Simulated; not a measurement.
## Ge: the effect of target pressure

Crystal: Ge.

```
Ge
1.0
     0.00000    2.88574    5.11566
     2.63050    0.00000    5.11566
     2.63050    2.88574    0.00000
Ge
4
Direct
  0.72649 0.27351 0.72649
  0.27351 0.72649 0.27351
  0.21813 0.21813 0.78187
  0.78187 0.78187 0.21813
```

This isn't the form of Ge at room conditions, which is diamond.

Alike in all runs:

- Program: an electronic-structure code
- Task: relaxation of cell and atoms
- Functional: PBEsol
- Potentials or basis: built-in PAW
- Cutoff: 420 eV (not typed: the program's choice for these potentials)
- k mesh: 7 × 7 × 7
- Occupations: fermi-dirac, width 0.05 eV
- Spin: no spin polarisation

Each run relaxes the cell or the atoms first.

| target pressure | relaxed volume (Å³/atom) |
| --- | --- |
| 0 GPa | 18.38 |
| 2 GPa | 17.93 |
| 5 GPa | ? |
| 10 GPa | 16.58 |
| 20 GPa | 15.45 |
| 30 GPa | 14.63 |

**Question.** What does the run with target pressure 5 GPa give?

**Answer.** Relaxed volume 17.36 Å³/atom.

Worked out: In Murnaghan's law V^(-B') rises as a straight line in P. The other rows fit best with B' = 4.3, V0 = 18.38 Å³/atom and B0 = 77 GPa, which gives 17.36 Å³/atom at 5 GPa, against the run's 17.36.

Caveats: the plane-wave basis is chosen anew once the cell has moved, so the energies of steps on either side of that aren't comparable; the PAW data sets come from PBE, with cores solved anew for the run's functional, which leaves a small shift of forces and pressure; the volume moved by over 15 % (some runs).

Cost: 6 timed runs behind this (PBEsol cell relaxation; inputs of 4 atoms) took 12 to 26 s of wall time each (median 17 s), on 2 threads of Intel Xeon 6975P-C (Granite Rapids). Launch command: `dft run input.yaml --threads 2 --pin off --max-ram 5632MiB --backend cpu --events-out ev --progress --plain --runs-dir out`. The hosts were shared with other jobs. The program was a development build.
